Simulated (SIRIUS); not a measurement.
AgAu:

```
Au Ag
1.0
     1.45759    0.84154    4.73064
    -1.45759    0.84154    4.73064
     0.00000   -1.68308    4.73064
Au Ag
1 1
Direct
  0.50000 0.50000 0.50000
  0.00000 0.00000 0.00000
```

The cell comes from a database or a generator and needn't be the stable form of this composition.

| Quantity | Value |
| --- | --- |
| Program | SIRIUS 7.12.0 |
| Task | single point |
| Functional | PBEsol |
| Potentials or basis | all-electron FP-LAPW |
| Cutoff | 164 eV |
| Basis | apw+lo standard |
| k mesh | 11 × 11 × 11 |
| Occupations | fermi-dirac, width 0.05 eV |
| Spin | no spin polarisation |

On this cell: largest force under 0.003 eV/Å; band gap on the k mesh none (metal or under the smearing width).

The same run follows on a disturbed copy (atoms moved at random):

```
Au Ag
1.0
     1.45759    0.84154    4.73064
    -1.45759    0.84154    4.73064
     0.00000   -1.68308    4.73064
Au Ag
1 1
Direct
  0.49194 0.49400 0.51934
  0.00090 0.99419 0.00243
```

**Question.** What does the disturbed cell give?

**Answer.** The energy (extrapolated to zero smearing) moves by +2.4 meV/atom; largest force 0.232 eV/Å; band gap on the k mesh none (metal or under the smearing width).

Forces in eV/Å, atoms in the order of the input:
```
Au   0.015  0.040 -0.227
Ag  -0.015 -0.040  0.228
```

Run times: of two timed runs behind this (PBEsol single point; inputs of 2 atoms), the shorter needed 2.5 min of wall time and the longer 9.3 min, on one thread of Arm Neoverse V2. The hosts were shared with other jobs, which can slow a run.
